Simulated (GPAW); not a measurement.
# TePb (Fm-3m) in GPAW: settings compared

The runs below take TePb through equation of state, band structure, with RPBE, vdW-DF-cx, WC, PBE, LDA.

All numbers are computed with GPAW 26.7.0; they aren't measurements. Logs are shortened: lines on timing, memory, paths and dates and some standing lists are left out, and cuts for length are marked. The log counts tension as positive stress, the text compression.

**Experimental background.**

From a printed reference work, monograph, for a bulk crystal of TePb at 4.2 K: band gap 0.19 eV (direct).

How close the calculation comes is told below.

## 1. The crystal as given

The structure is cubic, space group Fm-3m (No. 225). Conventional cell: a = 6.462 Å, b = 6.462 Å, c = 6.462 Å, α = 90.00°, β = 90.00°, γ = 90.00°. Around Pb (site symmetry m-3m) lie 6 Te at 3.23 Å. Te (site symmetry m-3m) has 6 Pb at 3.23 Å as nearest neighbours.

## 2. Equation of state, RPBE

run.py

```python
from ase.eos import EquationOfState
from ase.io import Trajectory, read
from ase.units import GPa
from gpaw import GPAW, PW

atoms = read('TePb.xyz')

traj = Trajectory('eos.traj', 'w')
volumes, energies = [], []
for x in [0.94, 0.96, 0.98, 1.0, 1.02, 1.04, 1.06]:
    a = atoms.copy()
    a.set_cell(atoms.cell * x**(1 / 3), scale_atoms=True)
    calc = GPAW(mode=PW(600),
                xc='RPBE',
                kpts={'size': (6, 6, 6), 'gamma': True},
                occupations={'name': 'fermi-dirac', 'width': 0.05},
                nbands=19,
                convergence={'density': 1e-05, 'energy': 1e-05},
                maxiter=150,
                txt=f'eos-{x:.2f}.txt')
    a.calc = calc
    energies.append(a.get_potential_energy(force_consistent=True))
    volumes.append(a.get_volume())
    p = -a.get_stress()[:3].mean() / GPa
    calc.write(f'eos-{x:.2f}.gpw')
    traj.write(a)
    print(f'{x:.2f} {volumes[-1]:10.4f} A^3 {energies[-1]:14.6f} eV {p:9.3f} GPa', flush=True)

v0, e0, B = EquationOfState(volumes, energies, eos='birchmurnaghan').fit()
print(f'V0 = {v0:.4f} A^3, E0 = {e0:.6f} eV, B0 = {B / GPa:.2f} GPa')
```

TePb.xyz

```xyz
2
Lattice="0.0000000000 3.2310000000 3.2310000000 3.2310000000 0.0000000000 3.2310000000 3.2310000000 3.2310000000 0.0000000000" Properties=species:S:1:pos:R:3 pbc="T T T"
Pb     0.0000000000      0.0000000000      0.0000000000
Te     3.2310000000      3.2310000000      3.2310000000
```

Potentials or basis: the program's PAW data sets (release 1.2.1) made for this functional, pw.

Started as:

```sh
OMP_NUM_THREADS=1 python run.py
```

The program printed:

```text
__  _  _
 | _ |_)|_||  |
 |__||  | ||/\| - 26.7.0

Input parameters:
  mode=PW(ecut=600.0),
  convergence={'density': 1e-05, 'energy': 1e-05},
  kpts=MonkhorstPack(size=(6, 6, 6), gamma=True),
  maxiter=150,
  nbands=19,
  occupations=Occupations(name='fermi-dirac', width=0.05),
  xc=XC(name='RPBE')

Diagonalizing LCAO Hamiltonian
Converting LCAO to pw mode

                 Te

       Pb

Atoms  # Å, Bohr magnetons
|   | symbol |        x |        y |        z |    initial magnetic moments |
|---|--------|----------|----------|----------|-----------------------------|
| 0 |     Pb | 0.000000 | 0.000000 | 0.000000 | ( 0.0000,  0.0000,  0.0000) |
| 1 |     Te | 3.187332 | 3.187332 | 3.187332 | ( 0.0000,  0.0000,  0.0000) |

Unit cell  # Å
| periodic |        x |        y |        z |  lengths |    angles |
|----------|----------|----------|----------|----------|-----------|
|      yes | 0.000000 | 3.187332 | 3.187332 | 4.507569 | 60.000000 |
|      yes | 3.187332 | 0.000000 | 3.187332 | 4.507569 | 60.000000 |
|      yes | 3.187332 | 3.187332 | 0.000000 | 4.507569 | 60.000000 |

Number of symmetries: 48
Symmetry operations  # r_c * U_cc + t_c -> r_c
|    | kind |            matrix            |
|----|------|------------------------------|
|  0 |  σ   |  1, 0, 0,  1, 0,-1,  1,-1, 0 |
|  1 |  C2  |  1, 0, 0,  1,-1, 0,  1, 0,-1 |
|  2 |  E   |  1, 0, 0,  0, 1, 0,  0, 0, 1 |
|  3 |  σ   |  1, 0, 0,  0, 0, 1,  0, 1, 0 |
|  4 |  C4  |  1, 0,-1,  1, 0, 0,  1,-1, 0 |
|  5 |  S6  |  1, 0,-1,  1,-1, 0,  1, 0, 0 |
|  6 |  σ   |  1, 0,-1,  0, 1,-1,  0, 0,-1 |
|  7 |  C3  |  1, 0,-1,  0, 0,-1,  0, 1,-1 |
|  8 |  S6  |  1,-1, 0,  1, 0, 0,  1, 0,-1 |
|  9 |  C4  |  1,-1, 0,  1, 0,-1,  1, 0, 0 |
| 10 |  C3  |  1,-1, 0,  0,-1, 1,  0,-1, 0 |
| 11 |  σ   |  1,-1, 0,  0,-1, 0,  0,-1, 1 |
| 12 |  σ   |  0, 1, 0,  1, 0, 0,  0, 0, 1 |
| 13 |  C4  |  0, 1, 0,  0, 1,-1, -1, 1, 0 |
| 14 |  C3  |  0, 1, 0,  0, 0, 1,  1, 0, 0 |
| 15 |  S6  |  0, 1, 0, -1, 1, 0,  0, 1,-1 |
| 16 |  C2  |  0, 1,-1,  1, 0,-1,  0, 0,-1 |
| 17 |  σ   |  0, 1,-1,  0, 1, 0, -1, 1, 0 |
| 18 |  S4  |  0, 1,-1,  0, 0,-1,  1, 0,-1 |
| 19 |  C4  |  0, 1,-1, -1, 1, 0,  0, 1, 0 |
| 20 |  C3  |  0, 0, 1,  1, 0, 0,  0, 1, 0 |
| 21 |  σ   |  0, 0, 1,  0, 1, 0,  1, 0, 0 |
| 22 |  S6  |  0, 0, 1,  0,-1, 1, -1, 0, 1 |
| 23 |  C4  |  0, 0, 1, -1, 0, 1,  0,-1, 1 |
| 24 |  S4  |  0, 0,-1,  1, 0,-1,  0, 1,-1 |
| 25 |  C3  |  0, 0,-1,  0, 1,-1,  1, 0,-1 |
| 26 |  C2  |  0, 0,-1,  0,-1, 0, -1, 0, 0 |
| 27 |  S6  |  0, 0,-1, -1, 0, 0,  0,-1, 0 |
| 28 |  S4  |  0,-1, 1,  1,-1, 0,  0,-1, 0 |
| 29 |  C4  |  0,-1, 1,  0, 0, 1, -1, 0, 1 |
| 30 |  C2  |  0,-1, 1,  0,-1, 0,  1,-1, 0 |
| 31 |  σ   |  0,-1, 1, -1, 0, 1,  0, 0, 1 |
| 32 |  C3  |  0,-1, 0,  1,-1, 0,  0,-1, 1 |
| 33 |  S6  |  0,-1, 0,  0, 0,-1, -1, 0, 0 |
| 34 |  S4  |  0,-1, 0,  0,-1, 1,  1,-1, 0 |
| 35 |  C2  |  0,-1, 0, -1, 0, 0,  0, 0,-1 |
| 36 |  C2  | -1, 1, 0,  0, 1, 0,  0, 1,-1 |
| 37 |  S6  | -1, 1, 0,  0, 1,-1,  0, 1, 0 |
| 38 |  S4  | -1, 1, 0, -1, 0, 1, -1, 0, 0 |
| 39 |  C3  | -1, 1, 0, -1, 0, 0, -1, 0, 1 |
| 40 |  S6  | -1, 0, 1,  0, 0, 1,  0,-1, 1 |
| 41 |  C2  | -1, 0, 1,  0,-1, 1,  0, 0, 1 |
| 42 |  C3  | -1, 0, 1, -1, 1, 0, -1, 0, 0 |
| 43 |  S4  | -1, 0, 1, -1, 0, 0, -1, 1, 0 |
| 44 |  C2  | -1, 0, 0,  0, 0,-1,  0,-1, 0 |
| 45 |  i   | -1, 0, 0,  0,-1, 0,  0, 0,-1 |
| 46 |  σ   | -1, 0, 0, -1, 1, 0, -1, 0, 1 |
| 47 |  C2  | -1, 0, 0, -1, 0, 1, -1, 1, 0 |

BZ-sampling:
  Number of BZ points: 216
  Number of IBZ points: 16

  Monkhorst-Pack size: [6, 6, 6]
  Monkhorst-Pack shift: [0.08333333333333333, 0.08333333333333333, 0.08333333333333333]

K-points  # in reciprocal-cell coordinates
|     |                                coordinates |     weight |
|-----|--------------------------------------------|------------|
|   0 | (  0.00000000,   0.00000000,   0.00000000) | 0.00462963 |
|   1 | (  0.16666667,   0.16666667,   0.00000000) | 0.02777778 |
|   2 | (  0.16666667,   0.16666667,   0.16666667) | 0.03703704 |
|   3 | (  0.33333333,   0.16666667,   0.16666667) | 0.05555556 |
|   4 | (  0.33333333,   0.33333333,  -0.33333333) | 0.05555556 |
|   5 | (  0.33333333,   0.33333333,   0.00000000) | 0.02777778 |
|   6 | (  0.33333333,   0.33333333,   0.16666667) | 0.11111111 |
|   7 | (  0.33333333,   0.33333333,   0.33333333) | 0.03703704 |
|   8 | (  0.50000000,   0.33333333,  -0.33333333) | 0.11111111 |
|   9 | (  0.50000000,   0.33333333,  -0.16666667) | 0.05555556 |
| ... |                                            |            |
|  15 | (  0.50000000,   0.50000000,   0.50000000) | 0.01851852 |

Plane wave coefficients: 2200
Cutoff: 600.0 eV

Spin-components: 1 (collinear spins)
Bands:           19
Projectors:      11
Spin-degeneracy: 2
Datatype:        complex128

Parallelization:
  kpt:    1
  domain: 1
  band:   1

Density:
  Valence electrons: 20.0
  Components: 1
  Grid points: [27 27 27]
  Charge: 0.0  # |e|

Potential:
  Grid points: [27 27 27]

species:
  Pb:
    name:    Lead
    Z:       82.0
    valence: 14
    core:    68
    charge:  0.0  # [|e|]
    compensation charges:
      type: gauss
      rc: 0.38  # [Å]
      lmax: 2
    cutoffs:
      filter: 2.36  # [Å]
      core: 2.43  # [Å]
    projectors
    | kind |    occ | energy [eV] | rcut [Å] |
    |------|--------|-------------|----------|
    |   6s |  2.000 |     -11.900 |    1.259 |
    |   6p |  2.000 |      -3.434 |    1.275 |
    |   5d | 10.000 |     -21.207 |    1.217 |
    |    s |        |      15.312 |    1.259 |
    |    p |        |      23.777 |    1.275 |
    |    d |        |       6.004 |    1.217 |

    Using partial waves for Pb as LCAO basis

  Te:
    name:    Tellurium
    Z:       52.0
    valence: 6
    core:    46
    charge:  0.0  # [|e|]
    compensation charges:
      type: gauss
      rc: 0.36  # [Å]
      lmax: 2
    cutoffs:
      filter: 2.09  # [Å]
      core: 3.17  # [Å]
    projectors
    | kind |    occ | energy [eV] | rcut [Å] |
    |------|--------|-------------|----------|
    |   5s |  2.000 |     -15.026 |    1.180 |
    |   5p |  4.000 |      -5.917 |    1.196 |
    |    s |        |      12.185 |    1.180 |
    |    p |        |      21.294 |    1.196 |
    |    d |        |       0.000 |    1.238 |

    Using partial waves for Te as LCAO basis

Reference energy: -752089.920900  # eV

eigensolver:
  PPCG
  Converge bands: occupied
  niter=2

density mixing:
  MSR1-Mixer
  Pratt-step length: 0.05
  Maximum mixing coefficient: 0.75
  Old densities: 10
  SVD Regularization: 0.005
  Good broyden scale: 1.0
  Trust region scale: 1.0
  Backstep threshold: 4.0
  History deletion threshold: 6.0
  Fourier metric: weight=20.0, sigma=0.015

occupation numbers:
  Fermi-Dirac:
    width: 0.0500  # eV

poisson solver:
  ecut: 4800.0  # eV

xc functional:
  name: RPBE with 2 nearest neighbor stencil

convergence criteria:
- Maximum integral of absolute [dens]ity change: 1e-05 electrons / valence electron
- Maximum [total energy] change in last 3 cyles: 1e-05 eV / valence electron
- Maximum integral of absolute [eigenst]ate change: 4e-08 eV^2 / valence electron
maximum number of iterations: 150

SCF iterations
|iter     | |      energy | eigst |  dens |
|---------|-|-------------|-------|-------|
|iter:   1| |   -7.085004 | -0.10 |       |
|iter:   2| |   -7.067320 | -1.98 | -1.36 |
|iter:   3| |   -6.994321 | -2.10 | -1.40 |
|iter:   4| |   -6.997376 | -3.65 | -2.01 |
|iter:   5| |   -6.998192 | -4.19 | -2.43 |
|iter:   6| |   -6.998215 | -5.61 | -3.27 |
|iter:   7| |   -6.998216c| -6.59 | -3.79 |
|iter:   8| |   -6.998217c| -7.68c| -4.56 |
|iter:   9| |   -6.998217c| -7.83c| -5.22c|

Converged in 9 steps
Energy contributions relative to reference atoms: (reference = -752089.920900)

Energy contributions:
  Kinetic:          25.977349
  Coulomb:         -25.325497
  Zero:              0.130816
  External:          0.000000
  Xc:               -7.780864
  Entropy:          -0.000041
  Spinorbit:         0.000000
  ----------------------------
  Free energy:      -6.998237
  Extrapolated:     -6.998217

dipole moment: (-26.915771, -26.915771, -26.915771)  # |e|*Ang

Fermi level: 6.705
Eigenvalues  # (at kpt = [0.000, 0.000, 0.000])
| band index |      eig [eV] | occ [0-2] |
|------------|---------------|-----------|
|          0 |       -10.529 |     2.000 |
|        ... |               |           |
|          2 |       -10.517 |     2.000 |
|          3 |       -10.517 |     2.000 |
|          4 |       -10.517 |     2.000 |
|          5 |        -6.000 |     2.000 |
|          6 |         0.948 |     2.000 |
|          7 |         4.791 |     2.000 |
[... 9 lines left out ...]
|         17 |        14.231 |     0.000 |
|         18 |        14.370 |     0.000 |

Gap: 0.654 eV
Transition (v -> c):
  (s=0, k=15, n=9, [0.50, 0.50, 0.50]) -> (s=0, k=15, n=10, [0.50, 0.50, 0.50])
No difference between direct/indirect transitions

Stress tensor  # eV/Ang^3
|         x |         y |         z |
|-----------|-----------|-----------|
| -0.034747 |  0.000000 |  0.000000 |
|  0.000000 | -0.034747 | -0.000000 |
|  0.000000 | -0.000000 | -0.034747 |

# Writing to eos-0.96.gpw (mode='')
```

eos-0.94.txt:

```text
SCF iterations
|iter     | |      energy | eigst |  dens |
|---------|-|-------------|-------|-------|
|iter:   1| |   -7.024856 | -0.09 |       |
|iter:   2| |   -7.009310 | -1.98 | -1.38 |
|iter:   3| |   -6.942357 | -2.13 | -1.42 |
|iter:   4| |   -6.945218 | -3.65 | -2.02 |
|iter:   5| |   -6.945958 | -4.20 | -2.46 |
[... 43 lines left out ...]
|         17 |        14.602 |     0.000 |
|         18 |        14.664 |     0.000 |

Gap: 0.598 eV
Transition (v -> c):
  (s=0, k=15, n=9, [0.50, 0.50, 0.50]) -> (s=0, k=15, n=10, [0.50, 0.50, 0.50])
No difference between direct/indirect transitions

Stress tensor  # eV/Ang^3
|         x |         y |         z |
|-----------|-----------|-----------|
| -0.042708 | -0.000000 |  0.000000 |
| -0.000000 | -0.042708 |  0.000000 |
|  0.000000 |  0.000000 | -0.042708 |

# Writing to eos-0.94.gpw (mode='')
```

Wall time 87 s (1 thread of AMD EPYC 7B13 (Zen 3), shared host); peak memory 0.26 GiB.

Results:

```yaml
Equilibrium_volume: "36.62 Å³/atom (rough: see the caveat)"
Bulk_modulus: 34 GPa (rough)
```

Energy against volume, from the lowest point:
| volume (Å³/atom) | energy (meV/atom) |
| --- | --- |
| 31.706 | 89.65 |
| 32.380 | 63.54 |
| 33.055 | 42.52 |
| 33.730 | 26.09 |
| 34.404 | 13.80 |
| 35.079 | 5.22 |
| 35.753 | 0.00 |

Caveat: the minimum lies near or beyond the end of the volumes run. The run has no spin-orbit coupling, so splittings on Pb, Te are missing.

[end of part 1 of 3]
